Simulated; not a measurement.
## Bands of LuSe

```
CELL_PARAMETERS angstrom
0.00000 2.79727 2.79727
2.79727 0.00000 2.79727
2.79727 2.79727 0.00000
ATOMIC_POSITIONS crystal
Lu 0.00000 0.00000 0.00000
Se 0.50000 0.50000 0.50000
```

Atom numbers follow the list: Lu1, Se2.

The cell is the one relaxed in the Materials Project (mp-414), not relaxed further here; entries there can be hypothetical.

Spin–orbit coupling is left out, though it moves levels of the heavy atoms by tenths of an eV or more.

Computed with DFT, PBE, all-electron LAPW, scalar-relativistic.

The runs use a Γ-centred 10×10×10 k mesh, Fermi–Dirac smearing of 0.05 eV, basis error target 0.5 meV/atom, no spin polarisation.

Points in fractions of the reciprocal vectors of this cell: Γ (0, 0, 0), X (0.5, 0, 0.5), U (0.625, 0.25, 0.625), K (0.375, 0.375, 0.75), L (0.5, 0.5, 0.5), W (0.5, 0.25, 0.75). The path joins them by straight lines in the order Γ–X–U–K–Γ–L–W–X; legs that retrace an earlier one aren't tabulated. Energies are in eV from the Fermi level.

Problem. List the levels at X between -8 and 0.5 eV.

Solution. -6.33 (×2), -6.24, -6.21, -6.20 (×2), -6.18, -6.15, -4.16 (×2), -2.41.

Problem. List the levels at Γ between -8 and 0.5 eV.

Solution. -6.35 (×3), -6.22, -6.18 (×3), -3.05 (×3), -0.26 (×3), 0.16.

Problem. List the levels at L between -8 and 0.5 eV.

Solution. -7.80, -6.22 (×2), -6.22, -6.20 (×2), -6.18 (×2), -5.23 (×2).

Problem. What is the band gap?

Solution. none: with an odd electron count and no spin polarisation the bands can't all be full, a metal in this set-up (spin order or a larger cell could open a gap).

Timing: the run behind this (2 atoms in its input) took 19 s of wall time on one thread (processor not recorded). The program was a development build.
